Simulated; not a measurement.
La₃In: computed DOS

```cif
data_structure
_symmetry_space_group_name_H-M 'Pm-3m'
_symmetry_Int_Tables_number 221
_cell_length_a 5.0854
_cell_length_b 5.0854
_cell_length_c 5.0854
_cell_angle_alpha 90.000
_cell_angle_beta 90.000
_cell_angle_gamma 90.000
_cell_volume 131.52
loop_
_atom_site_label
_atom_site_type_symbol
_atom_site_symmetry_multiplicity
_atom_site_Wyckoff_symbol
_atom_site_fract_x
_atom_site_fract_y
_atom_site_fract_z
_atom_site_occupancy
La1 La 3 c 0.00000 0.50000 0.50000 1
In1 In 1 a 0.00000 0.00000 0.00000 1
```

The runs use the primitive cell with vectors (5.085, 0.000, 0.000), (0.000, 5.085, 0.000), (0.000, 0.000, 5.085) Å, to which the k mesh refers.

The cell is COD entry 1538828, as deposited and not checked against the literature; nothing was relaxed.

No spin–orbit coupling, which matters for the heavy atoms here.

Theory: DFT, PBE, all-electron LAPW, scalar-relativistic.

Sampling and basis: a Γ-centred 7×7×7 k mesh, Fermi–Dirac smearing of 0.08 eV, basis error target 0.5 meV/atom, no spin polarisation.

States per eV and cell, averaged over 0.4 eV, from -5.8 to 1.2 eV, with energies (bin centres) from the Fermi level; empty bins are left out. The partial columns, the largest 3 alone, are projections on Löwdin-orthogonalised atomic shells (those that the program's projection atoms carry: the occupied ones and, for some elements, an empty d or f shell; other empty shells have no column), summed over atoms of an element. Weights on diffuse s and p shells depend on that basis and aren't pure angular character.

```csv
E (eV),total,La 5d,La 4f,In 5p
-5.7,0.14,0.02,0.00,0.00
-5.3,0.75,0.14,0.00,0.01
-4.9,3.81,0.91,0.03,0.03
-4.5,0.30,0.07,0.00,0.00
-2.5,0.10,0.07,0.00,0.01
-2.1,1.93,0.86,0.02,0.45
-1.7,2.55,1.03,0.02,0.76
-1.3,5.05,2.94,0.12,1.19
-0.9,6.60,4.44,0.22,1.30
-0.5,5.09,3.59,0.26,0.88
-0.1,5.78,4.30,0.46,0.66
0.3,4.58,3.29,0.65,0.32
0.7,5.98,3.59,1.65,0.40
1.1,7.72,3.86,3.03,0.40
```

Which of the resolved shells contributes most within 0.3 eV of the Fermi level?

La 5d, with 74 % of all states there; In 5p follows with 11 %.

Where is the centre of the filled La 5d states between -14 eV and the top of the filled states?

-1.07 eV from the Fermi level.

Run time: the run behind this (4 atoms in its input) took 31 s of wall time on one thread (processor not recorded). The program was a development build.
